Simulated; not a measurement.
Geometry optimisation: input, command and trajectory.

```yaml
crystal:
  lattice:
    - [3.894, 0.0, 0.0]
    - [0.0, 3.894, 0.0]
    - [0.0, 0.0, 6.818]
  atoms:
    - { symbol: Ca, position: [0.5, 0.0, 0.1962] }
    - { symbol: Ca, position: [0.0, 0.5, 0.8038] }
    - { symbol: Cl, position: [0.5, 0.0, 0.6432] }
    - { symbol: Cl, position: [0.0, 0.5, 0.3568] }
    - { symbol: F, position: [0.0, 0.0, 0.0] }
    - { symbol: F, position: [0.5, 0.5, 0.0] }
basis:
  ecutwfc: 420
kpoints:
  mp_grid: { grid: [6, 6, 4] }
hamiltonian:
  xc: pbe
scf:
  occupations: { method: gaussian, width: 0.02 }
output:
  forces: true
  stress: true
  eigenvalues: true
relax:
  adjacent_minimum: "off"
  f_tol: 0.005
  max_steps: 80
  cell: { stress_tol: 0.05 }
```

```bash
dft run input.yaml --threads 1 --pin off --max-ram 2560MiB --backend cpu --events-out ev --progress --plain --runs-dir out
```

These are results of DFT PBE, scalar-relativistic, plane waves, PAW, not measurements.

Of 9 frames 8 are shown, positions in Å and forces in eV/Å; the SCF threshold varies from step to step. Steps run on the plane waves of an earlier cell, with a Pulay correction in the pressure. The basis is chosen afresh for the last frame, the zero of the energies, and at times for earlier ones too; energy and pressure step there, also at an unchanged geometry.

```xyz
6
Lattice="3.8940 0.0000 0.0000 0.0000 3.8940 0.0000 0.0000 0.0000 6.8180" Properties=species:S:1:pos:R:3:forces:R:3 pbc="T T T" step=1 free_energy_over_end_meV_per_atom=1.99 pressure_GPa=1.33
Ca    1.9470    0.0000    1.3377    0.0000    0.0000   -0.0214
Ca    0.0000    1.9470    5.4803    0.0000    0.0000    0.0214
Cl    1.9470    0.0000    4.3853    0.0000    0.0000   -0.0095
Cl    0.0000    1.9470    2.4327    0.0000    0.0000    0.0095
F     0.0000    0.0000    0.0000    0.0000    0.0000    0.0000
F     1.9470    1.9470    0.0000    0.0000    0.0000    0.0000
6
Lattice="3.9258 0.0000 0.0000 0.0000 3.9258 0.0000 0.0000 0.0000 6.8940" Properties=species:S:1:pos:R:3:forces:R:3 pbc="T T T" step=2 free_energy_over_end_meV_per_atom=1.11 pressure_GPa=-0.20
Ca    1.9629    0.0000    1.3309    0.0000    0.0000    0.0567
Ca    0.0000    1.9629    5.5631    0.0000    0.0000   -0.0567
Cl    1.9629    0.0000    4.4365    0.0000    0.0000    0.0500
Cl    0.0000    1.9629    2.4574    0.0000    0.0000   -0.0500
F     0.0000    0.0000    0.0000    0.0000    0.0000    0.0000
F     1.9629    1.9629    0.0000    0.0000    0.0000    0.0000
6
Lattice="3.9202 0.0000 0.0000 0.0000 3.9202 0.0000 0.0000 0.0000 6.8925" Properties=species:S:1:pos:R:3:forces:R:3 pbc="T T T" step=3 free_energy_over_end_meV_per_atom=0.86 pressure_GPa=-0.06
Ca    1.9601    0.0000    1.3380    0.0000    0.0000   -0.0164
Ca    0.0000    1.9601    5.5544    0.0000    0.0000    0.0164
Cl    1.9601    0.0000    4.4458    0.0000    0.0000   -0.0146
Cl    0.0000    1.9601    2.4467    0.0000    0.0000    0.0146
F     0.0000    0.0000    0.0000    0.0000    0.0000    0.0000
F     1.9601    1.9601    0.0000    0.0000    0.0000    0.0000
6
Lattice="3.9156 0.0000 0.0000 0.0000 3.9156 0.0000 0.0000 0.0000 6.9033" Properties=species:S:1:pos:R:3:forces:R:3 pbc="T T T" step=4 free_energy_over_end_meV_per_atom=0.79 pressure_GPa=-0.01
Ca    1.9578    0.0000    1.3398    0.0000    0.0000   -0.0115
Ca    0.0000    1.9578    5.5635    0.0000    0.0000    0.0115
Cl    1.9578    0.0000    4.4498    0.0000    0.0000    0.0043
Cl    0.0000    1.9578    2.4535    0.0000    0.0000   -0.0043
F     0.0000    0.0000    0.0000    0.0000    0.0000    0.0000
F     1.9578    1.9578    0.0000    0.0000    0.0000    0.0000
6
Lattice="3.9112 0.0000 0.0000 0.0000 3.9112 0.0000 0.0000 0.0000 6.9254" Properties=species:S:1:pos:R:3:forces:R:3 pbc="T T T" step=5 free_energy_over_end_meV_per_atom=0.78 pressure_GPa=-0.02
Ca    1.9556    0.0000    1.3414    0.0000    0.0000   -0.0070
Ca    0.0000    1.9556    5.5840    0.0000    0.0000    0.0070
Cl    1.9556    0.0000    4.4669    0.0000    0.0000    0.0045
Cl    0.0000    1.9556    2.4585    0.0000    0.0000   -0.0045
F     0.0000    0.0000    0.0000    0.0000    0.0000    0.0000
F     1.9556    1.9556    0.0000    0.0000    0.0000    0.0000
6
Lattice="3.9094 0.0000 0.0000 0.0000 3.9094 0.0000 0.0000 0.0000 6.9333" Properties=species:S:1:pos:R:3:forces:R:3 pbc="T T T" step=6 free_energy_over_end_meV_per_atom=0.78 pressure_GPa=0.00
Ca    1.9547    0.0000    1.3411    0.0000    0.0000    0.0000
Ca    0.0000    1.9547    5.5922    0.0000    0.0000    0.0000
Cl    1.9547    0.0000    4.4742    0.0000    0.0000    0.0004
Cl    0.0000    1.9547    2.4590    0.0000    0.0000   -0.0004
F     0.0000    0.0000    0.0000    0.0000    0.0000    0.0000
F     1.9547    1.9547    0.0000    0.0000    0.0000    0.0000
6
Lattice="3.9094 0.0000 0.0000 0.0000 3.9094 0.0000 0.0000 0.0000 6.9333" Properties=species:S:1:pos:R:3:forces:R:3 pbc="T T T" step=7 free_energy_over_end_meV_per_atom=0.03 pressure_GPa=0.09
Ca    1.9547    0.0000    1.3411    0.0000    0.0000   -0.0001
Ca    0.0000    1.9547    5.5922    0.0000    0.0000    0.0001
Cl    1.9547    0.0000    4.4742    0.0000    0.0000    0.0005
Cl    0.0000    1.9547    2.4590    0.0000    0.0000   -0.0005
F     0.0000    0.0000    0.0000    0.0000    0.0000    0.0000
F     1.9547    1.9547    0.0000    0.0000    0.0000    0.0000
6
Lattice="3.9074 0.0000 0.0000 0.0000 3.9074 0.0000 0.0000 0.0000 6.9572" Properties=species:S:1:pos:R:3:forces:R:3 pbc="T T T" step=9 free_energy_over_end_meV_per_atom=0.00 pressure_GPa=0.00
Ca    1.9537    0.0000    1.3430    0.0000    0.0000   -0.0024
Ca    0.0000    1.9537    5.6142    0.0000    0.0000    0.0024
Cl    1.9537    0.0000    4.4930    0.0000    0.0000    0.0004
Cl    0.0000    1.9537    2.4642    0.0000    0.0000   -0.0004
F     0.0000    0.0000    0.0000    0.0000    0.0000    0.0000
F     1.9537    1.9537    0.0000    0.0000    0.0000    0.0000
```

Timing: a run of the PBE cell relaxation behind this (6 atoms in its input) needed 2.3 min of wall time on one thread of Intel Xeon at 2.5 GHz (Skylake/Cascade Lake), with a peak memory of 0.41 GiB. The host was shared with other jobs. The program was a development build.
